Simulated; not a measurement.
Runs of the program on MnSe. Symmetry: F-43m, No. 216, cubic system. Conventional cell: a = 5.820 Å, b = 5.820 Å, c = 5.820 Å, α = 90.00°, β = 90.00°, γ = 90.00°. Se (site symmetry -43m) is surrounded by 4 Mn at 2.52 Å. Around Mn (site symmetry -43m) lie 4 Se at 2.52 Å.

```csv
task,level,potentials or basis,spin,U,cell,k mesh,cutoff (eV),smearing,start of the occupations,double counting,hubbard projectors,scf mixing algorithm,scf mixing beta,basis error allowed,other keys,gap on the mesh (eV),pressure (GPa),moment (μB)
band structure,revPBE-LDA,"all-electron LAPW, relativistic spinors","non-collinear, ferromagnetic start, SOC",-,as given,6 × 6 × 6,249,fermi-dirac 0.1 eV,-,-,-,-,-,0.003 eV/atom,hamiltonian.pseudopotentials.lapw.basis_error = 0.003,-,8.7,4.85
relaxation of cell and atoms,LDA+U,"all-electron LAPW, relativistic spinors","non-collinear, ferromagnetic start, SOC",Mn d U = 2 eV,relaxed,6 × 6 × 6,-,cold 0.05 eV,auto,fll,ortho-atomic,-,-,0.0005 eV/atom,-,(a),0.0,5.00
single point,revPBE+U,"all-electron LAPW, scalar-relativistic","non-collinear, random start",Mn d U = 3.5 eV,as given,6 × 6 × 6,309,cold 0.15 eV,auto,fll,atomic,broyden,0.3,0.0005 eV/atom,scf.mixing.algorithm = broyden; scf.mixing.beta = 0.3,(b),8.7,5.00
single point,revPBE+D3(BJ),"all-electron LAPW, scalar-relativistic","non-collinear, ferromagnetic start",-,cell stretched,6 × 6 × 6,344,fermi-dirac 0.05 eV,-,-,-,-,-,0.0001 eV/atom,hamiltonian.pseudopotentials.lapw.basis_error = 0.0001,0.25,-3.7,(c)
projected density of states,LDA+U,"all-electron LAPW, inner shells corrected to Dirac's equation","collinear, ferromagnetic start, moments held on the sites",Mn d U = 3 eV,as given,8 × 8 × 8,309,fermi-dirac 0.1 eV,random,fll,ortho-atomic,-,-,0.0005 eV/atom,-,-,-,4.74
spin spiral,RPBE+D4,"all-electron LAPW, non-relativistic","non-collinear, ferromagnetic start",-,atoms moved at random,6 × 6 × 6,346,cold 0.025 eV,-,-,-,-,-,0.001 eV/atom,hamiltonian.pseudopotentials.lapw.muffin_tin_radii = 1.174,0.88,-1.1,-
projected density of states,PBEsol+U,"all-electron LAPW, relativistic spinors","non-collinear, ferromagnetic start, SOC",Mn d U = 3 eV,as given,6 × 6 × 6,260,cold 0.1 eV,auto,fll,atomic,-,-,0.001 eV/atom,basis.ecutwfc = 260,0.39,3.9,5.00
```

Question: Fill in the values left out.

Answer: (a) 0.15; (b) 0.76; (c) 4.99.

Caveats: the magnetic state may not be the lowest; a cell with one magnetic atom can't hold antiferromagnetic order, which such compounds often take (some runs); U is the effective U less J, on atomic orbitals that reach past the spheres (some runs); the k mesh is thin for a metal, which can move the energy by tens of meV per atom (some runs); semilocal functionals often make such compounds metallic where correlation or magnetic order opens a gap, which also shifts bond lengths (some runs); the program listed the state as in doubt (some runs); the typed start of the occupations wasn't kept (some runs).

A k mesh can miss the band edges, and rows without SOC leave out spin-orbit coupling on Se.

Time and hardware: 7 timed runs behind this (inputs of 2 atoms) took 58 s to 7.4 min of wall time each (median 5.2 min), on 2 threads of Arm Neoverse V2. For example: revPBE+D3(BJ) single point, 58 s; revPBE-LDA band structure with spin-orbit coupling, 1.7 min; LDA+U cell relaxation with spin-orbit coupling, 5.5 min; revPBE+U single point, 6.4 min. Launch command: `dft run input.yaml --threads 2 --pin off --max-ram 6144MiB --backend cpu --events-out ev --progress --plain --runs-dir out`. Each time covers all that its run computed. The hosts were shared with other jobs. The program was a development build.
